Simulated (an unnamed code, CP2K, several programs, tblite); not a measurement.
Energy against volume for Sr₂RhH₅ (I4mm) from a database of computed structures, at fixed shape and fractional coordinates, computed by several methods (PBE and r2SCAN, where shown, with plane waves in the unnamed code); the cell shown is that of r2SCAN. With free coordinates or axes held, a curve is too stiff, and on another method's shape its minimum isn't the method's own volume. It is tetragonal, I4mm (No. 107); a = 5.331 Å, c = 7.748 Å in the conventional setting, 13.76 Å³ an atom. Sr is surrounded by 10 H at 2.67–2.74 Å; H is surrounded by 1 Rh at 1.67 Å and 4 Sr at 2.68–2.74 Å; H is surrounded by 1 Rh at 1.80 Å and 4 Sr at 2.67 Å; Rh is surrounded by 5 H at 1.67–1.80 Å. Calculated for a static, non-magnetic cell. Energies count from each curve's lowest point; fits are third-order Birch-Murnaghan.

```xyz
8
Lattice="-2.6656 2.6656 3.8740 2.6656 -2.6656 3.8740 2.6656 2.6656 -3.8740" Properties=species:S:1:pos:R:3 pbc="T T T"
Sr    0.0000    2.6656    1.9325
Sr    2.6656    0.0000    1.9325
H    -1.4840    1.4840    3.8290
H     1.1816    1.1816   -0.0450
H     1.4840    1.4840    3.8290
H     1.4840   -1.4840    3.8290
H     0.0000    0.0000    1.8584
Rh    0.0000    0.0000    0.0584
```

Q: r2SCAN, on the shape of its own relaxed cell, gives
```
V (Å³/atom)  E (meV/atom)
     12.937         11.47
     13.350          2.72
     13.763          0.00
     14.176          2.49
     14.589          9.46
```
What equilibrium volume and bulk modulus follow?

A: V₀ = 13.76 Å³ an atom and B₀ = 67 GPa.

PBE/DZVP (CP2K), on the shape of the cell shown:
```
V (Å³/atom)  E (meV/atom)
     12.111         59.73
     12.937         15.30
     13.763          0.00
     14.589          6.40
     15.415         29.02
```
V₀ = 13.90 Å³ an atom and B₀ = 67 GPa.

Q: PBE, on the shape of its own relaxed cell, gives
```csv
V (Å³/atom),E (meV/atom)
13.121,10.94
13.540,2.60
13.959,0.00
14.377,2.35
14.796,8.95
```
What equilibrium volume and bulk modulus follow?

A: V₀ = 13.96 Å³ an atom and B₀ = 63 GPa.

light PBE (260 eV, its own mesh), on the shape of the cell shown:
```tsv
V (Å³/atom)	E (meV/atom)
12.662	29.72
13.212	13.70
13.763	0.00
14.313	1.95
14.864	9.86
15.415	22.81
```
The points scatter about a smooth fit, as a low cutoff and a light mesh can make them, so no fit is quoted.

GFN2-xTB (tblite), on the shape of the cell shown, as a cluster of 64 atoms at the zone centre:
```tsv
V (Å³/atom)	E (meV/atom)
12.111	71.66
12.937	40.87
13.763	20.33
14.589	7.12
15.415	0.00
```
The lowest point is an end point, so the minimum isn't bracketed.

Wall times, where recorded: PBE single point in the unnamed code (11 runs, 8 atoms), 1.2 to 7.5 s each on 2 threads; r2SCAN single point in the unnamed code (5 runs, 8 atoms), 13 to 15 s each on 2 threads. They ran on Arm Neoverse V1. Each time covers all that its run computed. The hosts were shared, and the unnamed code was a development build.
